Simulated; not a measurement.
Independent-particle absorption of CaF2 (Pnma, a = 5.796 Å, b = 3.479 Å, c = 6.836 Å, α = 90.00°, β = 90.00°, γ = 90.00°), no local fields or excitons, 0.1 eV broadening. All numbers below come from DFT LDA, scalar-relativistic, plane waves, PAW.

Settings: cutoff 420 eV, Γ-centred mesh 4×6×4 on the computed 12-atom cell, Gaussian smearing of 0.02 eV; no spin polarisation. The spectrum is summed on a 6×9×6 mesh.

```yaml
crystal:
  lattice:
    - [5.79589, 0.00000, 0.00000]
    - [0.00000, 3.47858, 0.00000]
    - [0.00000, 0.00000, 6.83604]
  atoms:
    - { symbol: Ca, position: [0.24907, 0.25000, 0.88720] }
    - { symbol: Ca, position: [0.75093, 0.75000, 0.11280] }
    - { symbol: Ca, position: [0.74907, 0.25000, 0.61280] }
    - { symbol: Ca, position: [0.25093, 0.75000, 0.38720] }
    - { symbol: F, position: [0.47720, 0.25000, 0.16575] }
    - { symbol: F, position: [0.52280, 0.75000, 0.83425] }
    - { symbol: F, position: [0.97720, 0.25000, 0.33425] }
    - { symbol: F, position: [0.02280, 0.75000, 0.66575] }
    - { symbol: F, position: [0.64286, 0.75000, 0.42696] }
    - { symbol: F, position: [0.35714, 0.25000, 0.57304] }
    - { symbol: F, position: [0.14286, 0.75000, 0.07304] }
    - { symbol: F, position: [0.85714, 0.25000, 0.92696] }
```

```json
{"photon energy (eV)": "0.0", "ε2,zz": "0.00"}
{"photon energy (eV)": "0.4", "ε2,zz": "0.00"}
{"photon energy (eV)": "0.8", "ε2,zz": "0.00"}
{"photon energy (eV)": "1.2", "ε2,zz": "0.00"}
{"photon energy (eV)": "1.6", "ε2,zz": "0.00"}
{"photon energy (eV)": "2.0", "ε2,zz": "0.00"}
{"photon energy (eV)": "2.4", "ε2,zz": "0.00"}
{"photon energy (eV)": "2.8", "ε2,zz": "0.00"}
{"photon energy (eV)": "3.2", "ε2,zz": "0.00"}
{"photon energy (eV)": "3.6", "ε2,zz": "0.00"}
{"photon energy (eV)": "4.0", "ε2,zz": "0.00"}
{"photon energy (eV)": "4.4", "ε2,zz": "0.00"}
{"photon energy (eV)": "4.8", "ε2,zz": "0.00"}
{"photon energy (eV)": "5.2", "ε2,zz": "0.00"}
{"photon energy (eV)": "5.6", "ε2,zz": "0.00"}
{"photon energy (eV)": "6.0", "ε2,zz": "0.00"}
{"photon energy (eV)": "6.4", "ε2,zz": "0.00"}
{"photon energy (eV)": "6.8", "ε2,zz": "0.00"}
{"photon energy (eV)": "7.2", "ε2,zz": "0.00"}
{"photon energy (eV)": "7.6", "ε2,zz": "0.00"}
{"photon energy (eV)": "8.0", "ε2,zz": "0.04"}
{"photon energy (eV)": "8.4", "ε2,zz": "0.36"}
{"photon energy (eV)": "8.8", "ε2,zz": "0.67"}
{"photon energy (eV)": "9.2", "ε2,zz": "1.76"}
{"photon energy (eV)": "9.6", "ε2,zz": "4.51"}
{"photon energy (eV)": "10.0", "ε2,zz": "3.35"}
{"photon energy (eV)": "10.4", "ε2,zz": "3.67"}
{"photon energy (eV)": "10.8", "ε2,zz": "5.19"}
{"photon energy (eV)": "11.2", "ε2,zz": "4.73"}
{"photon energy (eV)": "11.6", "ε2,zz": "4.53"}
{"photon energy (eV)": "12.0", "ε2,zz": "3.52"}
{"photon energy (eV)": "12.4", "ε2,zz": "2.74"}
{"photon energy (eV)": "12.8", "ε2,zz": "2.42"}
{"photon energy (eV)": "13.2", "ε2,zz": "1.35"}
{"photon energy (eV)": "13.6", "ε2,zz": "1.00"}
{"photon energy (eV)": "14.0", "ε2,zz": "0.70"}
```

The strongest peak lies near 10.8 eV. ε∞ (xx, yy, zz) = 2.6, 2.7, 2.7.

This form isn't the usual stable structure of the compound.

Cost: 1 run of about 15 core-minutes, on AMD EPYC (Zen 3) (shared hosts).